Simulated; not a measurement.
**Perturbing SiO2**

Base: a Materials Project structure (computed, not necessarily an observed phase) whose atoms were relaxed with PBE, the cell held.

```
CELL_PARAMETERS angstrom
4.93078 0.00000 0.00000
0.00000 8.17971 0.00000
-2.37805 0.00000 4.40403
ATOMIC_POSITIONS crystal
Si 0.57348 0.93803 0.34443
Si 0.75404 0.56344 0.31040
Si 0.42652 0.43803 0.65557
Si 0.24596 0.06344 0.68960
O 0.44696 0.94366 0.59087
O 0.64926 0.75072 0.30466
O 0.11990 0.55032 0.54650
O 0.69642 0.50893 0.97530
O 0.55304 0.44366 0.40913
O 0.35074 0.25072 0.69534
O 0.88010 0.05032 0.45350
O 0.30358 0.00893 0.02470
```

Atoms are numbered from 1 in the order listed; like atoms form one site, named after its first atom.

Level of theory: DFT, PBE, plane waves and PAW (field gradients read without the response of the frozen cores, which leaves them typically 4 to 6 % off), scalar-relativistic, 420 eV cutoff, Γ-centred 5×3×5 k-points, Fermi–Dirac smearing 0.02 eV.

Task: Variant: xy engineering shear strain of +2 %, ions at fixed fractional positions. What happens to the gradients (10²¹ V/m²)?

Result: 

```tsv
site	atoms	V_zz base	η base	V_zz variant	η variant
Si1	1	0.40	0.61	0.40	0.28
Si3	3	0.40	0.61	0.60	0.94
Si2	2	0.36	0.32	0.43	0.26
Si4	4	0.36	0.32	0.52	0.98
O5	5	9.51	0.26	9.30	0.27
O9	9	9.51	0.26	9.72	0.25
O6	6	10.82	0.04	10.60	0.03
O10	10	10.82	0.04	11.05	0.05
O7	7	9.87	0.19	9.66	0.20
O11	11	9.87	0.19	10.08	0.19
O8	8	9.58	0.25	9.56	0.25
O12	12	9.58	0.25	9.59	0.25
```

The largest change of V_zz is on O10, from 10.82 to 11.05. The whole tensor moves most on O6, by 0.47 along its most changed direction. In per cent, |V_zz| changes by -2 to +2 on O (all sites that start above 0.5). Where |V_zz| stays above 0.1 and the axes keep their order, η moves most on Si4, from 0.32 to 0.98. On Si2 V_xx and V_yy change places (or their axes turn by over 50°), so the two values of η hide a larger change. The number of symmetry-distinct sites goes from 6 to 12.

For the variant: The atoms aren't relaxed in the changed cell (largest force 0.6 eV/Å).

Cost: of two timed runs behind this (inputs of 12 atoms), the shorter needed 22 s of wall time and the longer 44 s, on one thread of Intel Xeon Platinum 8488C (Sapphire Rapids). Launch command: `dft run input.yaml --threads 1 --pin off --max-ram 3072MiB --backend cpu --events-out ev --progress --plain --runs-dir out`. The hosts were shared, so the times are rough. The program was a development build.
